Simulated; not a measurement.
LiPt, DFT, PBE, PAW with the program's default frozen-core files, scalar-relativistic, run on 1 thread of Intel(R) Xeon(R) 6975P-C (Granite Rapids) on a shared host.

Structure from Materials Project entry mp-11807 (possibly hypothetical), not relaxed further. The listed cell was then made from it by scaling, straining or moving an atom.

Command: `dft run input.yaml --threads 1 --pin off --max-ram 2048MiB --backend cpu --events-out ev --progress --plain --runs-dir out`

```yaml
crystal:
  lattice:
    - [2.7913055808, 0.0, 0.0]
    - [-1.3956527904, 2.4173415427, 0.0]
    - [0.0, 0.0, 4.2388454526]
  atoms:
    - { symbol: Li, position: [0.0, 0.0, 0.5] }
    - { symbol: Pt, position: [0.6666666667, 0.3333333333, 0.0] }
kpoints:
  mp_grid: { grid: [14, 14, 8] }
scf:
  occupations: { method: fermi_dirac, width: 0.03 }
hamiltonian:
  xc: pbe
  pseudopotentials: { kind: paw }
output:
  forces: true
  stress: true
  eigenvalues: true
  efg: { contact_densities: true }
  write_density: true
  write_potential: true
  elf: true
  volumetric_format: npy
```

**Question.** How large is the problem that the program sets up?

**Answer.** 120 irreducible k-points, 567 plane waves at Γ, 15 bands.

**Question.** About how long does it take, and how much memory does it use?

**Answer.** 5.2 s of wall time for 6 SCF iterations, with a peak of 0.49 GiB. Times on shared machines scatter by tens of per cent.

**Question.** And the same cell and mesh by full-potential LAPW, asked for forces, stress, eigenvalues, on the same hardware?

**Answer.** 31 s, peak memory 0.56 GiB.

**Question.** And the same cell and mesh by all-electron PAW (datasets made for this crystal), asked for forces, stress, eigenvalues, efg, on the same hardware?

**Answer.** 13 s, peak memory 0.69 GiB.
